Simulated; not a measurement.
**TiAu: a single-point run**

The task is a single-point run on TiAu. The structure is shown as the input types it.

Method: Kohn-Sham DFT, with the functional, basis and potentials that each input names (as first typed).

## 1. The starting structure

It takes space group Pm-3m (No. 221, cubic). Conventional cell: a = 3.306 Å, b = 3.306 Å, c = 3.306 Å, α = 90.00°, β = 90.00°, γ = 90.00°. Around Ti (site symmetry m-3m) lie 8 Au at 2.86 Å. Around Au (site symmetry m-3m) lie 8 Ti at 2.86 Å.

Coordinates:

```xyz
2
Lattice="3.3060 0.0000 0.0000 0.0000 3.3060 0.0000 0.0000 0.0000 3.3060" Properties=species:S:1:pos:R:3 pbc="T T T"
Ti    1.6530    1.6530    1.6530
Au    0.0000    0.0000    0.0000
```

## 2. Running it

Input file input.yaml:

```yaml
crystal:
  lattice:
    - [3.3060439397, 0.0, 0.0]
    - [0.0, 3.3060439397, 0.0]
    - [0.0, 0.0, 3.3060439397]
  atoms:
    - { symbol: Ti, position: [0.5, 0.5, 0.5], spin: 1.0 }
    - { symbol: Au, position: [0.0, 0.0, 0.0] }
magnetization:
  spin_polarized: true
kpoints:
  mp_grid: { grid: [10, 10, 10] }
scf:
  occupations: { method: fermi_dirac, width: 0.03 }
  max_iter: 75
hamiltonian:
  xc: pbesol
  pseudopotentials: { kind: paw }
  hubbard: { sites: [{ species: Au, l: d, u_eff: 20.0 }] }
output:
  forces: true
  stress: true
  eigenvalues: true
  efg: { contact_densities: true }
```

Started as:

```bash
> dft run input.yaml --threads 1 --pin off --max-ram 3072MiB --backend cpu --events-out ev --progress --plain --runs-dir out
```

Q: Will this input give a usable result? If not, why, and what should change?

This run ends as converged, with warnings (filled band counts differ across k points, gradients without spin orbit). Convergence says nothing about whether the input makes sense.

The suspect setting: hamiltonian.hubbard.sites is [{species: Au, l: d, u_eff: 20.0}]. The U is far outside the few eV that correlated shells need; it reshapes the shell's occupations.

The test: delete hamiltonian.hubbard.sites.

Run times: of two timed runs behind this (inputs of 2 atoms), the shorter needed 9.1 s of wall time and the longer 13 s, on one thread of Arm Neoverse V1. The hosts were shared, and the program was a development build.
